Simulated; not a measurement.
## PbI₂

Level of theory: DFT, PBEsol, scalar-relativistic, no spin polarisation; plane waves to 420 eV with PAW datasets, Γ-centred 8×8×2 mesh; PAW files: the program's generated set soft_2.

```yaml
crystal:
  lattice:
    - [4.53921, 0.00000, 0.00000]
    - [-2.26960, 3.93107, 0.00000]
    - [0.00000, 0.00000, 14.19513]
  atoms:
    - { symbol: Pb, position: [0.33333, 0.66667, 0.00001] }
    - { symbol: Pb, position: [0.66667, 0.33333, 0.50001] }
    - { symbol: I, position: [0.33333, 0.66667, 0.36873] }
    - { symbol: I, position: [0.66667, 0.33333, 0.86873] }
    - { symbol: I, position: [0.00000, 0.00000, 0.63126] }
    - { symbol: I, position: [0.00000, 0.00000, 0.13126] }
```

The chain of runs began from a cell as deposited in COD, expanded in volume.

What is the static dielectric tensor, the lattice's part included?

```
20.73  0.00  0.00
 0.00 20.73  0.00
 0.00  0.00  5.72
```

Give the Born effective charges (a third of the trace, site by site).

Pb 3.26; I -1.62, -1.64 e.

List the optical modes at the zone centre without the LO–TO term, with degeneracy and infrared intensity.

| ω (cm⁻¹) | degeneracy | IR intensity ((D/Å)²/u) |
| --- | --- | --- |
| 11 | 2 | 0.00 |
| 20 | 1 | 0.00 |
| 63 | 2 | 13.06 |
| 64 | 2 | 0.00 |
| 75 | 2 | 0.00 |
| 76 | 2 | 0.00 |
| 88 | 1 | 0.00 |
| 90 | 1 | 0.00 |
| 113 | 1 | 1.24 |
| 123 | 1 | 0.00 |

Where do the optical modes lie for q → 0 along (0.00, 0.00, 1.00), with the long-range field?

11 (×2), 20, 63 (×2), 64 (×2), 75 (×2), 76 (×2), 88, 90, 122, 123 cm⁻¹.

The principal values of ε∞, 4.90, 6.69, give refractive indices of 2.21, 2.59 below the gap, so the crystal is birefringent.

The mean Born charge of Pb is 3.26 against a formal +2. It exceeds the formal charge because moving the ion changes its mixing with the anions' p states, and electrons flow along the bond.

Semilocal functionals make the gap too small and so ε∞ somewhat too large. No spin–orbit coupling, a notable omission for heavy elements. The structure is layered, and this functional has no dispersion term, so the layers' spacing is poorly fixed, often too long, and so is what hangs on it.

The PBEsol phonon run behind this needed 2.4 min of wall time on 4 threads of Intel Xeon 6975P-C (Granite Rapids), with a peak memory of 2.9 GiB. Command: `dft run input.yaml --threads 4 --pin off --max-ram 7168MiB --backend cpu --events-out ev --progress --plain --runs-dir out`. The host was shared with other jobs. The program was a development build.
